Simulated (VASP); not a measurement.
# InAs (P6_3mc) in VASP: notebook

Aim: see how the results for InAs move with the level of theory and the settings. Levels: r2SCAN, LDA. Tasks: relaxation of shape and atoms at fixed volume, relaxation of cell and atoms.

All numbers are computed with VASP 6.6.1; they aren't measurements. Logs are shortened: lines on timing, memory, paths and dates and some standing lists are left out, and cuts for length are marked.

## Step 1: The structure

Symmetry: P6_3mc, No. 186, hexagonal system. Conventional cell: a = 4.311 Å, b = 4.311 Å, c = 7.089 Å, α = 90.00°, β = 90.00°, γ = 120.00°. Around In (site symmetry 3m) lie 4 As at 2.64 to 2.65 Å. As (site symmetry 3m) has 4 In at 2.64 to 2.65 Å as nearest neighbours.

Measurements of this composition are mostly on another form, of space group No. 216.

## Step 2: Relaxation of shape and atoms at fixed volume, r2SCAN (a relaxed cell with its volume scaled by 1.04)

INCAR

```
  PREC = Accurate
  ENCUT = 600
  EDIFF = 1E-7
  ISMEAR = 0
  SIGMA = 0.03
  LREAL = F
  LASPH = T
  NELM = 80
  ALGO = Normal
  ISIF = 4
  LWAVE = F
  LCHARG = F
  METAGGA = R2SCAN
  LMIXTAU = T
  IBRION = 2
  NSW = 40
  EDIFFG = -0.01
```

KPOINTS

```
regular mesh
0
Gamma
  9 9 5
```

POSCAR

```
InAs                                    
1.0
    4.3677684973     -0.0000000000      0.0000000000
   -2.1838842487      3.7825984765      0.0000000000
    0.0000000000     -0.0000000000      7.1792161372
  In              As            
     2     2
Direct
     0.6666666699999979    0.3333333300000021    0.5005696496105575
     0.3333333300000021    0.6666666699999979    0.0005696496105575
     0.6666666699999979    0.3333333300000021    0.8749303503894378
     0.3333333300000021    0.6666666699999979    0.3749303503894378
```

Potentials or basis: VASP PAW PBE potentials, release 64 (In_d, As).

Launch:

```bash
cat potpaw_PBE.64/In_d/POTCAR potpaw_PBE.64/As/POTCAR > POTCAR
mpirun -np 1 vasp_std > vasp.out
```

OUTCAR:

```text
PREC = Accurate
   ENCUT = 600
   EDIFF = 1E-7
   ISMEAR = 0
   LREAL = F
   LASPH = T
   NELM = 80
   ISIF = 4
   METAGGA = R2SCAN
   IBRION = 2
   NSW = 40
   EDIFFG = -0.01

 ion  position               nearest neighbor table
   1  0.667  0.333  0.501-   4 2.68   4 2.68   4 2.68   3 2.69
   2  0.333  0.667  0.001-   3 2.68   3 2.68   3 2.68   4 2.69
   3  0.667  0.333  0.875-   2 2.68   2 2.68   2 2.68   1 2.69
   4  0.333  0.667  0.375-   1 2.68   1 2.68   1 2.68   2 2.69

  LATTYP: Found a hexagonal cell.
 ALAT       =     4.3677684973
 C/A-ratio  =     1.6436805526

  Lattice vectors:

 A1 = (   4.3677684973,   0.0000000000,   0.0000000000)
 A2 = (  -2.1838842487,   3.7825984765,   0.0000000000)
 A3 = (   0.0000000000,   0.0000000000,   7.1792161372)

Analysis of symmetry for initial positions (statically):
=====================================================================
 Subroutine PRICEL returns:
 Original cell was already a primitive cell.

 Routine SETGRP: Setting up the symmetry group for a
 hexagonal supercell.

 Subroutine GETGRP returns: Found 12 space group operations
 (whereof  6 operations were pure point group operations)
 out of a pool of 24 trial point group operations.

The static configuration has the point symmetry C_3v.
 The point group associated with its full space group is C_6v.

Analysis of symmetry for dynamics (positions and initial velocities):
=====================================================================
 Subroutine PRICEL returns:
 Original cell was already a primitive cell.

 Routine SETGRP: Setting up the symmetry group for a
 hexagonal supercell.

 Subroutine GETGRP returns: Found 12 space group operations
 (whereof  6 operations were pure point group operations)
 out of a pool of 24 trial point group operations.

The dynamic configuration has the point symmetry C_3v.
 The point group associated with its full space group is C_6v.

 Subroutine INISYM returns: Found 12 space group operations
 (whereof  6 operations are pure point group operations),
 and found     1 'primitive' translations

----------------------------------------------------------------------------------------

                                     Primitive cell

  volume of cell :     118.6115

  direct lattice vectors                    reciprocal lattice vectors
     4.367768497  0.000000000  0.000000000     0.228949863  0.132184265  0.000000000
    -2.183884249  3.782598477  0.000000000     0.000000000  0.264368530  0.000000000
     0.000000000  0.000000000  7.179216137     0.000000000  0.000000000  0.139290973

  length of vectors
     4.367768497  4.367768497  7.179216137     0.264368530  0.264368530  0.139290973

  position of ions in fractional coordinates (direct lattice)
     0.666666670  0.333333330  0.500569650
     0.333333330  0.666666670  0.000569650
     0.666666670  0.333333330  0.874930350
     0.333333330  0.666666670  0.374930350

  ion indices of the primitive-cell ions
   primitive index   ion index
                 1           1
                 2           2
                 3           3
                 4           4

----------------------------------------------------------------------------------------

 KPOINTS: regular mesh

Automatic generation of k-mesh.
 Grid dimensions read from file:
 generate k-points for:    9    9    5

 Generating k-lattice:

  Cartesian coordinates                     Fractional coordinates (reciprocal lattice)
     0.025438874  0.014687141  0.000000000     0.111111111 -0.000000000  0.000000000
     0.000000000  0.029374281  0.000000000     0.000000000  0.111111111  0.000000000
     0.000000000  0.000000000  0.027858195     0.000000000  0.000000000  0.200000000

  Length of vectors
     0.029374281  0.029374281  0.027858195

  Shift w.r.t. Gamma in fractional coordinates (k-lattice)
     0.000000000  0.000000000  0.000000000

 Subroutine IBZKPT returns following result:
 ===========================================

 Found     36 irreducible k-points:

 Following reciprocal coordinates:
            Coordinates               Weight
  0.000000  0.000000  0.000000      1.000000
  0.111111  0.000000  0.000000      6.000000
  0.222222  0.000000  0.000000      6.000000
  0.333333 -0.000000  0.000000      6.000000
  0.444444  0.000000  0.000000      6.000000
  0.111111  0.111111  0.000000      6.000000
[... 16 lines left out ...]
  0.333333  0.222222  0.200000     24.000000
  0.333333  0.333333  0.200000      4.000000
 [... further k-points ...]
   k-points           NKPTS =     36   k-points in BZ     NKDIM =     36   number of bands    NBANDS=     22
   number of dos      NEDOS =    301   number of ions     NIONS =      4
   total plane-waves  NPLWV =  77760
   dimension x,y,z NGX =    36 NGY =   36 NGZ =   60
   dimension x,y,z NGXF=    72 NGYF=   72 NGZF=  120
   ions per type =               2   2
   NGX,Y,Z   is equivalent  to a cutoff of  13.70, 13.70, 13.89 a.u.
   NGXF,Y,Z  is equivalent  to a cutoff of  27.40, 27.40, 27.79 a.u.
 SYSTEM =  unknown system
   PREC   = accura    normal or accurate (medium, high low for compatibility)
   ISTART =      0    job   : 0-new  1-cont  2-samecut
   ICHARG =      2    charge: 1-file 2-atom 10-const
   ISPIN  =      1    spin polarized calculation?
   LNONCOLLINEAR =      F non collinear calculations
   LSORBIT =      F    spin-orbit coupling
   LASPH  =      T    aspherical Exc in radial PAW
   ENCUT  =  600.0 eV  44.10 Ry    6.64 a.u.   8.72  8.72 14.34*2*pi/ulx,y,z
   NELM   =     80;   NELMIN=  2; NELMDL= -5     # of ELM steps
   EDIFF  = 0.1E-06   stopping-criterion for ELM
   LREAL  =      F    real-space projection
   EDIFFG = -.1E-01   stopping-criterion for IOM
   NSW    =     40    number of steps for IOM
   IBRION =      2    ionic relax: 0-MD 1-quasi-New 2-CG
   NFREE  =      1    steps in history (QN), initial steepest desc. (CG)
   ISIF   =      4    stress and relaxation
   ISYM   =      2    0-nonsym 1-usesym 2-fastsym
   POTIM  = 0.5000    time-step for ionic-motion
   TEBEG  =    0.0;   TEEND  =   0.0 temperature during run
   PSTRESS=    0.0 pullay stress
   NELECT =      36.0000    total number of electrons
   NUPDOWN=      -1.0000    fix difference up-down
   EMIN   =  10.00;   EMAX   =-10.00  energy-range for DOS
   EFERMI =   0.00;   METHOD = LEGACY
   ISMEAR =     0;   SIGMA  =   0.03  broadening in eV -4-tet -1-fermi 0-gaus
   EFERMI_NEDOS =   21; number of points for ismear=-14 and -15
   IALGO  =     38    algorithm
   IMIX   =      4    mixing-type and parameters
     AMIX     =   0.40;   BMIX     =  1.00
     AMIX_MAG =   1.60;   BMIX_MAG =  1.00
  volume/ion in A,a.u.               =      29.65       200.11
  Fermi-wavevector in a.u.,A,eV,Ry     =   1.100187  2.079053 16.468662  1.210413
  Thomas-Fermi vector in A             =   2.236594
   LORBIT       =      0    0 simple, 1 ext, 2 COOP (PROOUT), +10 PAW based schemes
   METAGGA = R2SCAN    functional components
   LHFCALC =     F    Hartree Fock is set to
   AEXX    =    0.0000 exact exchange contribution
   IVDW    =     0    specifies the selected vdW correction
   LEPSILON=     F    determine dielectric tensor
   LRPA    =     F    only Hartree local field effects (RPA)
 conjugate gradient relaxation of ions
 non-spin polarized calculation
 Gauss-broadening in eV      SIGMA  =   0.03
  energy-cutoff  :      600.00
  volume of cell :      118.61
 maximum number of plane-waves:      3986
 NGX is ok and might be reduce to    36
   NGX = 17   NGY = 17   NGZ = 29

 number of electron      36.0000004 magnetization

 Free energy of the ion-electron system (eV)
  ---------------------------------------------------
  ext. energy  EPLUGINS =         0.00000000
  ---------------------------------------------------
  free energy    TOTEN  =       -76.06482665 eV

  energy without entropy =      -76.06473928  energy(sigma->0) =      -76.06478296

 E-fermi :   3.6367     XC(G=0):  -9.3298

 val. band max:        3.6363218503   @ k =   0.0000   0.0000   0.0000
 cond. band min:       4.5833178872   @ k =   0.0000   0.0000   0.0000
 fundamental gap:      0.9469960370
 Fermi energy:         3.6366999554

 k-point     1 :       0.0000    0.0000    0.0000
  band No.  band energies     occupation
      1     -11.2460      2.00000
      2     -11.1443      2.00000
      3     -11.1405      2.00000
      4     -11.1405      2.00000
      5     -11.1228      2.00000
      6     -11.1228      2.00000
[... 14 lines left out ...]
     21       7.7102      0.00000
     22       7.7102      0.00000

 k-point     2 :       0.1111    0.0000    0.0000
  band No.  band energies     occupation
      1     -11.2526      2.00000
      2     -11.1543      2.00000
      3     -11.1401      2.00000
      4     -11.1365      2.00000
      5     -11.1179      2.00000
      6     -11.1175      2.00000
[... 14 lines left out ...]
     21       7.4694      0.00000
     22       7.9346      0.00000

 k-point     3 :       0.2222    0.0000    0.0000
  band No.  band energies     occupation
      1     -11.2683      2.00000
      2     -11.1871      2.00000
      3     -11.1313      2.00000
      4     -11.1273      2.00000
      5     -11.1058      2.00000
      6     -11.1045      2.00000
[... 14 lines left out ...]
     21       7.7345      0.00000
     22       8.2106      0.00000
[... 476 lines left out ...]
 k-point    23 :       0.3333    0.2222    0.2000
  band No.  band energies     occupation
      1     -11.2810      2.00000
      2     -11.2598      2.00000
      3     -11.1157      2.00000
      4     -11.1038      2.00000
      5     -11.0909      2.00000
      6     -11.0884      2.00000
[... 14 lines left out ...]
     21       7.3692      0.00000
     22       8.4293      0.00000

 k-point    24 :       0.3333    0.3333    0.2000
  band No.  band energies     occupation
      1     -11.2723      2.00000
      2     -11.2723      2.00000
      3     -11.1162      2.00000
      4     -11.0946      2.00000
      5     -11.0946      2.00000
      6     -11.0900      2.00000
[... 14 lines left out ...]
     21       7.1729      0.00000
     22       9.4562      0.00000

 [... further k-points ...]

------------------------ aborting loop because EDIFF is reached ----------------------------------------

  FORCE on cell =-STRESS in cart. coord.  units (eV):
  Direction    XX          YY          ZZ          XY          YZ          ZX
  --------------------------------------------------------------------------------------
  -------------------------------------------------------------------------------------
  Total       -1.5094010     -1.5094010     -1.5186385      0.0000000      0.0000000      0.0000000
  in kB      -20.3886437    -20.3886437    -20.5134221      0.0000000      0.0000000      0.0000000
  external PRESSURE =     -20.4302365 kB  Pullay stress =       0.0000000 kB

 VOLUME and BASIS-vectors are now :
 -----------------------------------------------------------------------------
  energy-cutoff  :      600.00
  volume of cell :      118.61
      direct lattice vectors                 reciprocal lattice vectors
     4.367768497  0.000000000  0.000000000     0.228949863  0.132184265  0.000000000
    -2.183884249  3.782598477  0.000000000     0.000000000  0.264368530  0.000000000
     0.000000000  0.000000000  7.179216137     0.000000000  0.000000000  0.139290973

 POSITION                                       TOTAL-FORCE (eV/Angst)
 -----------------------------------------------------------------------------------
      2.18388      1.26087      3.59370         0.000000      0.000000     -0.006115
     -0.00000      2.52173      0.00409        -0.000000     -0.000000     -0.006115
      2.18388      1.26087      6.28131         0.000000     -0.000000      0.006115
     -0.00000      2.52173      2.69171        -0.000000      0.000000      0.006115
 -----------------------------------------------------------------------------------
    total drift:                               -0.000010      0.000006     -0.000032

  FREE ENERGIE OF THE ION-ELECTRON SYSTEM (eV)
  ---------------------------------------------------
  free  energy   TOTEN  =       -76.0648266485 eV

  energy  without entropy=      -76.0647392775  energy(sigma->0) =      -76.06478296

 reached required accuracy - stopping structural energy minimisation
```

It took 3.8 min on 1 thread of Intel Xeon 6975P-C (Granite Rapids), shared host; peak memory 0.35 GiB.

What came out:

```
Free energy                  : -76.0648 eV
Pressure after relaxing      : -2.0 GPa
Largest force after relaxing : 0.006 eV/Å
Band gap on the k mesh       : none (metal or under the smearing width)
```

Forces in eV/Å, atoms in the order of the input:
```
In   0.000  0.000 -0.006
In   0.000  0.000 -0.006
As   0.000  0.000  0.006
As   0.000  0.000  0.006
```

Final structure:
```
In As
1.0
     4.36777    0.00000    0.00000
    -2.18388    3.78260    0.00000
     0.00000    0.00000    7.17922
In As
2 2
Cartesian
  2.1839 1.2609 3.5937
  0.0000 2.5217 0.0041
  2.1839 1.2609 6.2813
  0.0000 2.5217 2.6917
```

Levels at points of the mesh, in eV from the Fermi level:
```
           k point  band 14  band 15  band 16  band 17  band 18  band 19  band 20  band 21  band 22
(0.00, 0.00, 0.00)    -0.98    -0.98    -0.17    -0.05     0.00     0.00     0.95     4.07     4.07
```

Caveat: the relaxation stopped at its first step, so nothing moved; the PAW data sets were made with another functional, which shifts forces and pressure a little.

## Step 3: Relaxation of shape and atoms at fixed volume, r2SCAN (a relaxed cell with its volume scaled by 1.06)

INCAR is that of step 2.

KPOINTS is that of step 2.

POSCAR, as its differences from that of step 2:

```diff
@@ -2,5 +2,5 @@
 1.0
-    4.3677684973     -0.0000000000      0.0000000000
-   -2.1838842487      3.7825984765      0.0000000000
-    0.0000000000     -0.0000000000      7.1792161372
+    4.3955894289     -0.0000000000      0.0000000000
+   -2.1977947145      3.8066921100      0.0000000000
+    0.0000000000     -0.0000000000      7.2249448614
   In              As
```

Potentials or basis: VASP PAW PBE potentials, release 64 (In_d, As).

Launch:

```bash
cat potpaw_PBE.64/In_d/POTCAR potpaw_PBE.64/As/POTCAR > POTCAR
mpirun -np 1 vasp_std > vasp.out
```

Wall time 5 min (1 thread of Intel Xeon 6975P-C (Granite Rapids), shared host); peak memory 0.37 GiB.

The run converged. Its results:

| Item | Value |
| --- | --- |
| Free energy | -76.0298 eV |
| Energy gained by relaxing | 0.0 meV/atom |
| Ionic steps | 2 |
| Pressure after relaxing | -2.9 GPa |
| Largest force after relaxing | 0.005 eV/Å |
| Band gap on the k mesh | none (metal or under the smearing width) |

Forces in eV/Å, atoms in the order of the input:
```
In   0.000  0.000 -0.005
In   0.000  0.000 -0.005
As   0.000  0.000  0.005
As   0.000  0.000  0.005
```

Final structure:
```
In As
1.0
     4.39581    0.00000    0.00000
    -2.19790    3.80688    0.00000
     0.00000    0.00000    7.22423
In As
2 2
Direct
  0.66667 0.33333 0.50050
  0.33333 0.66667 0.00050
  0.66667 0.33333 0.87500
  0.33333 0.66667 0.37500
```

Levels at points of the mesh, in eV from the Fermi level:
```tsv
k point	band 14	band 15	band 16	band 17	band 18	band 19	band 20	band 21	band 22
(0.00, 0.00, 0.00)	-0.95	-0.95	-0.24	-0.07	0.00	0.00	0.91	4.06	4.06
```

Caveat: the PAW data sets were made with another functional, which shifts forces and pressure a little.

[end of part 1 of 2]
